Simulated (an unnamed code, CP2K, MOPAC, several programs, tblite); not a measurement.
# Many methods on one cell: FeAsS (P2_1/c)

FeAsS (P2_1/c) from a database of computed structures, relaxed with r2SCAN in the unnamed code, was computed with several methods. Space group P2_1/c (No. 14), monoclinic; conventional cell a = 5.697 Å, b = 5.643 Å, c = 5.715 Å, β = 111.7°, 14.22 Å³ an atom. Fe has 3 S at 2.18–2.21 Å and 3 As at 2.37–2.40 Å; As has 1 S at 2.37 Å and 3 Fe at 2.37–2.40 Å; S has 3 Fe at 2.18–2.21 Å and 1 As at 2.37 Å. Spin-unpolarised throughout; all numbers are computed.

```
Fe As S
1.0
     5.69728    0.00000   -0.00230
     0.00000    5.64299    0.00000
    -2.11290    0.00000    5.30990
Fe As S
4 4 4
Direct
  0.71263 0.50869 0.20376
  0.28737 0.49131 0.79624
  0.28737 0.00869 0.29624
  0.71263 0.99131 0.70376
  0.14725 0.63041 0.37122
  0.85275 0.13041 0.12878
  0.14725 0.86959 0.87122
  0.85275 0.36959 0.62878
  0.34770 0.13032 0.67764
  0.65230 0.63032 0.82236
  0.34770 0.36968 0.17764
  0.65230 0.86968 0.32236
```

Gaps and times are for a single point on this cell; volume and bulk modulus come from each method's own relaxation or energy curve at fixed shape, which is too stiff where a cell has free coordinates or axes. Times are rough, from shared hosts (Arm Neoverse V2), and each method has its own mesh and cell size. A dagger marks a closed or tiny gap in a crystal that DFT finds insulating: a failure of the method or a wrong SCF state. A double dagger marks a value from a curve with shape and coordinates held. PM7 (MOPAC): levels, charges or heat of formation failed a check of plausibility, so no values are given. A star marks a curve whose lowest point is an end point. PM7 (MOPAC), GFN1-xTB (tblite), GFN2-xTB (tblite) treat a cluster of cells at its zone centre, which samples few k points: where these miss a band edge, the gap comes out too large for that reason alone. Gaps from k meshes are read at a limited set of points (mesh, symmetry points, PBE's band edges), so each method's own least gap may be somewhat smaller. xTB and the PM methods were fitted mostly to molecules, and can miss a solid's gap by electronvolts. Minimal bases can be far off for gaps. The open d shell was run without spin, which may not be the ground state of these methods, hybrids least of all. d marks a direct gap, i an indirect one (no mark: not told apart), a dash a value that wasn't computed or didn't pass its checks.

| method | kind | gap (eV) | own volume (Å³/atom) | bulk modulus (GPa) | atoms computed | processor time |
| --- | --- | --- | --- | --- | --- | --- |
| light PBE (260 eV and a coarse mesh) | light plane-wave | 0.70 i | – | – | 12 | 6.4 s |
| GFN1-xTB (tblite) | tight binding | 0.33 | 13.26‡ | 160‡ | 96 | – |
| GFN2-xTB (tblite) | tight binding | 0.00† | – | – | 96 | – |
| PBE/SZV (CP2K) | small basis | 0.54 i | 15.76*‡ | 139*‡ | 12 | – |
| PBE | semilocal | 0.71 i | 14.45 | 147‡ | 12 | 78 s |
| PM7 (MOPAC) | semi-empirical | – | – | – | 96 | – |
| r2SCAN | semilocal | 0.83 i | 14.22 | 156‡ | 12 | 2.5 min |
| PBE/DZVP (CP2K) | small basis | 0.72 i | 14.54‡ | 148‡ | 12 | – |

Volumes against r2SCAN's: PBE +1.6 %.

Runs without a result: GLLB-SC (GPAW) (single point).

Spin-orbit coupling is left out.
